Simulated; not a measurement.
## AlAs: hydrostatic pressure series

Method: DFT r2SCAN, scalar-relativistic, plane waves, PAW. Run with 500 eV cutoff, 9×9×4 k-mesh, Gaussian smearing of 0.02 eV, no spin polarisation.

Reference structure (relaxed):

```yaml
crystal:
  lattice:
    - [4.00455, 0.00000, 0.00000]
    - [-2.00228, 3.46804, 0.00000]
    - [0.00000, 0.00000, 6.59081]
  atoms:
    - { symbol: Al, position: [0.33333, 0.66667, 0.00089] }
    - { symbol: Al, position: [0.66667, 0.33333, 0.50089] }
    - { symbol: As, position: [0.33333, 0.66667, 0.37511] }
    - { symbol: As, position: [0.66667, 0.33333, 0.87511] }
```

Cell and atoms are relaxed at each pressure within the symmetry of the start, at zero temperature, so transitions that lower the symmetry aren't seen. The k-mesh given is that at zero pressure and may differ at others. a, b and c are the lengths of the cell vectors above. ΔH is E + PV over the energy at zero pressure. Gaps are generalised Kohn–Sham gaps over the whole zone.

```tsv
P (GPa)	V (Å³/atom)	V/V0	a (Å)	b (Å)	c (Å)	ΔH (eV/atom)	gap (eV)
-3	?	?	?	?	?	?	?
0	22.88	1.000	4.005	4.005	6.591	0.000	2.12
3	22.06	0.964	3.956	3.956	6.510	0.421	2.12
8	20.96	0.916	3.888	3.888	6.406	1.091	2.09
15	19.77	0.864	3.811	3.811	6.287	1.980	2.05
30	?	?	?	?	?	?	?
60	15.76	0.689	3.513	3.513	5.898	6.881	1.18
```

(1) What stands in the row for -3 GPa?

(2) What stands in the row for 30 GPa?

Answers

(1) V 23.90 Å³/atom; V/V0 1.045; a 4.064 Å; b 4.064 Å; c 6.685 Å; ΔH -0.438 eV/atom; gap 2.08 eV.

(2) V 17.98 Å³/atom; V/V0 0.786; a 3.688 Å; b 3.688 Å; c 6.105 Å; ΔH 3.741 eV/atom; gap 1.80 eV.

This wurtzite form isn't the usual stable structure of the compound.

Cost: 7 runs of about 3.2 core-minutes in all, on Intel Xeon 6975P-C (Granite Rapids) (shared hosts).